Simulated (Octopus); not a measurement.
TiSi:

```xyz
2
Lattice="3.7989 0.0000 0.0000 0.0000 1.8067 2.1395 0.0000 -1.8067 2.1395" Properties=species:S:1:pos:R:3 pbc="T T T"
Ti    0.0000    0.0000    0.1919
Si    1.8995    0.0000    2.3819
```

The cell comes from a database or a generator and needn't be the stable form of this composition.

```yaml
Program: Octopus 16.4
Task: single point
Functional: PBEsol
Potentials_or_basis: pseudodojo_pbesol (PseudoDojo 0.4, PBEsol)
Grid_spacing: 0.119 × 0.117 × 0.117 Å
k_mesh: 7 × 10 × 10
Occupations: fermi-dirac, width 0.05 eV
Spin: no spin polarisation
```

On this cell: largest force 0.042 eV/Å; band gap on the k mesh none (metal or under the smearing width).

The same run follows on a disturbed copy (atoms moved at random, drawn with an rms of 0.05 Å):

```
Ti Si
1.0
     3.79895    0.00000    0.00000
     0.00000    1.80670    2.13948
     0.00000   -1.80670    2.13948
Ti Si
1 1
Direct
  0.00184 0.04529 0.05944
  0.50296 0.55585 0.56563
```

Task: What changes?

Result: The energy (extrapolated to zero smearing) moves by -0.1 meV/atom; largest force 0.067 eV/Å; band gap on the k mesh none (metal or under the smearing width).

Forces on the atoms (eV/Å):
```
Ti   0.035  0.050  0.030
Si  -0.035 -0.050 -0.030
```

Of two timed runs behind this (PBEsol single point; inputs of 2 atoms), the shorter took 12 min of wall time and the longer 36 min, on one thread of Arm Neoverse V2. Launch command: `OMP_NUM_THREADS=1 octopus > out.log`. The hosts were shared, so the times are rough.
